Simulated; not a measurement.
## How settings move the zone-centre phonons of TaRu

Method: DFT PBEsol, scalar-relativistic, plane waves, PAW. Cutoff 420 eV, 14×14×12 k-points (Γ-centred), Fermi-Dirac smearing of 0.15 eV. No spin polarisation. Phonons by linear response, acoustic sum rule imposed.

The cell, relaxed at this level:
```
CELL_PARAMETERS angstrom
3.02808 0.00000 0.00000
0.00000 3.02808 0.00000
0.00000 0.00000 3.38157
ATOMIC_POSITIONS crystal
Ta 0.50000 0.50000 0.50000
Ru 0.00000 0.00000 0.00000
```

In a metal, frequencies and elastic constants depend on the k mesh and the smearing, soft modes and shear constants most. Spin–orbit coupling is left out, which matters for heavy elements.

At these settings the run gives the optical modes at Γ (cm⁻¹, by rank, no LO field; i marks imaginary):
```csv
setting,mode 1,mode 2,mode 3
reference run,151,154,154
```

One thing at a time is changed: occupations fermi-dirac, width 0.5 eV; finite displacements of 0.001 Å in the cell itself; collinear spin, 1 μB on the first atom, small smearing if insulating; k mesh shifted by half a step; cutoff 500 eV; k mesh 1×1×1; occupations gaussian, width 0.3 eV; k mesh 5×5×4; occupations fermi-dirac, width 0.05 eV; no empty bands. Some runs at doubtful settings were capped at 50 to 100 SCF iterations. What does each run give?

## Answers

| setting | mode 1 | mode 2 | mode 3 |
| --- | --- | --- | --- |
| occupations fermi-dirac, width 0.5 eV | 156 | 156 | 165 |
| finite displacements of 0.001 Å in the cell itself | 151 | 154 | 154 |
| collinear spin, 1 μB on the first atom, small smearing if insulating | 151 | 154 | 154 |
| k mesh shifted by half a step | 152 | 154 | 154 |
| cutoff 500 eV | 151 | 154 | 154 |
| k mesh 1×1×1 | 231 | 231 | 298 |
| occupations gaussian, width 0.3 eV | 149 | 154 | 154 |
| k mesh 5×5×4 | 147 | 147 | 173 |
| occupations fermi-dirac, width 0.05 eV | 144 | 154 | 154 |
| no empty bands | input refused | – | – |
The reference run stands for the crystal at ordinary settings. Unsound on purpose: k mesh 1×1×1; no empty bands. No effect at these digits: finite displacements of 0.001 Å in the cell itself; collinear spin, 1 μB on the first atom, small smearing if insulating; cutoff 500 eV.

Cost: 11 runs of about 8 core-minutes in all, on Intel Xeon 6975P-C (Granite Rapids) (shared hosts).